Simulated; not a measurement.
## Structure relaxation of CdTe

These are results of an electronic-structure code, DFT PBE, scalar-relativistic, plane waves, PAW, not measurements.

The start is a database structure of CdTe, space group P3_121 (No. 152).

Input of the last, converged step (default PAW datasets):

```yaml
crystal:
  lattice:
    - [4.6246684451, 0.0, 0.0]
    - [-2.3123342226, 4.0050803575, 0.0]
    - [0.0, 0.0, 10.499976]
  atoms:
    - { symbol: Cd, position: [0.0, 0.493627, 0.66666667] }
    - { symbol: Cd, position: [0.506373, 0.506373, 0.0] }
    - { symbol: Cd, position: [0.493627, 0.0, 0.33333333] }
    - { symbol: Te, position: [0.0, 0.497123, 0.16666667] }
    - { symbol: Te, position: [0.502877, 0.502877, 0.5] }
    - { symbol: Te, position: [0.497123, 0.0, 0.83333333] }
basis:
  ecutwfc: 420
kpoints:
  mp_grid: { grid: [12, 12, 4] }
hamiltonian:
  xc: pbe
scf:
  occupations: { method: gaussian, width: 0.1 }
output:
  forces: true
  stress: true
  eigenvalues: true
relax:
  adjacent_minimum: "off"
  f_tol: 0.01
  max_steps: 80
  cell: { stress_tol: 0.05 }
```

Launched as:

```bash
dft run input.yaml --threads 1 --pin off --max-ram 2560MiB --backend cpu --events-out ev --progress --plain --runs-dir out
```

The run took 5.6 min on 1 thread of Arm Neoverse V1, on a shared host, peak memory 0.83 GiB.

The program printed at the end:

```
SCF converged after 5 iterations
Free energy (F): -45705.376050 eV
Harris-Foulkes:  -45705.376050 eV  (|F-HF|=2.91e-11)
Internal energy: -45705.375590 eV  (E = F + TS)
E sigma→0 (E₀):  -45705.375820 eV
Entropy (-TS):   -0.000461 eV (-0.077 meV/atom)
Fermi energy:    8.352668 eV
--- Per-component energies (eV) ---
  E_band       = -2293.546318
  E_kinetic    = 2053.797514
  E_local      = -15210.299657  (includes V_loc(G=0)·N_el)
  E_nonlocal   = -830.216502
  E_hartree    = 7715.510419
  E_xc         = -901.336123
  E_vxc        = -974.956372  (∫ρ·V_xc dr)
  E_paw        = -26238.166881  (= ΣΔE_a)
  E_vpaw       = -2762.891636  (= ΣTr[D̂ρ^β])
  E_aug_tail   = -0.000483  (compensation charges beyond the density's cutoff)
  E_ewald      = -12294.663877
  E_smearing   = -0.000461  (= −TS)
  E_closure    =  0.000000  (closes the sum)
  Σ components = -45705.376050   (vs F -45705.376050, Δ=0.00e0)
--- Forces (eV/Å), atoms counted from 1 ---
  atom   1  Cd    -0.00158792     0.00275035     0.00000000
  atom   2  Cd    -0.00158792    -0.00275035     0.00000000
  atom   3  Cd     0.00317583     0.00000000     0.00000000
  atom   4  Te     0.00044371    -0.00076853     0.00000000
  atom   5  Te     0.00044371     0.00076853     0.00000000
  atom   6  Te    -0.00088742     0.00000000     0.00000000
  max |Σ_I F_I| component: 1.85e-17 eV/Å
--- Stress (GPa, compression-positive) ---
        0.000686       0.000000       0.000000
        0.000000       0.000686       0.000000
        0.000000       0.000000       0.000525
  P = ⅓ Tr σ = 0.0006 GPa (0.006 kbar)
--- Relaxed structure (3 steps of the walk, 3 accepted, 1 SCFs on fresh bases) ---
  F+E_penalty+E_count = -45705.37605038 eV   max|allowed force component| = 3.176e-3 eV/Å   (the final SCF, on the basis selected at the relaxed cell)
  cell:  # Å, volume = 193.5489 Å³
    - [4.617703, 0.000000, 0.000000]
    - [-2.308852, 3.999049, 0.000000]
    - [0.000000, 0.000000, 10.481129]
  atoms:
    - { symbol: Cd, position: [0.000000, 0.494252, 0.666667] }
    - { symbol: Cd, position: [0.505748, 0.505748, 0.000000] }
    - { symbol: Cd, position: [0.494252, 0.000000, 0.333333] }
    - { symbol: Te, position: [0.000000, 0.497692, 0.166667] }
    - { symbol: Te, position: [0.502308, 0.502308, 0.5] }
    - { symbol: Te, position: [0.497692, 0.000000, 0.833333] }
```

Total energies depend on the potentials used, so only differences within one code and one set of settings carry meaning.

The result has space group P3_121 (No. 152). Around Cd lie 4 Te at 2.89–2.90 Å; around Te lie 4 Cd at 2.89–2.90 Å.

Against the elements it lies at -0.36 eV/atom. Formation energies are uncorrected and refer to the elements' standard structures at the same level.

The k mesh leaves about 4 meV/atom of noise in metals. Spin–orbit coupling is left out.

A structure relaxed within its symmetry needn't be a true minimum.